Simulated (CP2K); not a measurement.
Runs of CP2K 2026.2 on NbW. The structure is orthorhombic, space group Cmmm (No. 65). The conventional cell has a = 3.235 Å, b = 4.547 Å, c = 4.598 Å, α = 90.00°, β = 90.00°, γ = 90.00°. W (site symmetry mmm) is surrounded by 4 W at 2.79 Å and 4 Nb at 2.81 Å. Around Nb (site symmetry mmm) lie 4 Nb at 2.79 Å and 4 W at 2.81 Å. The cell comes from a database or a generator and needn't be the stable form of this composition.

| level | cutoff radius of the dispersion sum (A) | cutoff of the non-local correlation (Ry) | gap on the mesh (eV) | pressure (GPa) |
| --- | --- | --- | --- | --- |
| PBE | - | - | none | 0.6 |
| PBE+D3(BJ)+ATM | 20 | - | none | (a) |
| PBE+D3 | 20 | - | none | -7.2 |
| PBE+D4 | 20 | - | none | -4.1 |
| PBE+rVV10 | - | 300 | none | -1.0 |
| PBE+D3(BJ) | 20 | - | none | (b) |

Alike in all rows: task single point; potentials or basis POTENTIAL_UZH W GTH-PBE-q14, Nb GTH-PBE-q13; TZVP-MOLOPT-PBE-GTH basis; no spin polarisation; cell as given; k mesh 10 × 10 × 6; smearing fermi-dirac 0.05 eV.

Task: Fill in the values left out.

Result: (a) -5.2; (b) -6.4.

Caveats: the basis of atomic orbitals isn't converged, which shifts pressures, moduli and gaps; pairwise dispersion overbinds metals, which lowers pressure and volume (some runs).

A k mesh can miss the band edges, and the runs leave out spin-orbit coupling on Nb, W.

A gap of «none» marks a metal or a gap under the smearing width.

Run times: 6 timed runs behind this (inputs of 2 atoms) needed 1.9 to 2.1 min of wall time each (median 1.9 min), on one thread of Arm Neoverse V2. Among them: PBE+D3(BJ) single point, 1.9 min; PBE+D4 single point, 1.9 min; PBE+D3 single point, 1.9 min; PBE single point, 2 min. Launch command: `OMP_NUM_THREADS=1 cp2k.psmp -i nbw_scf.inp -o nbw_scf.out`. This isn't a like-for-like benchmark. The hosts were shared, so the times are rough.
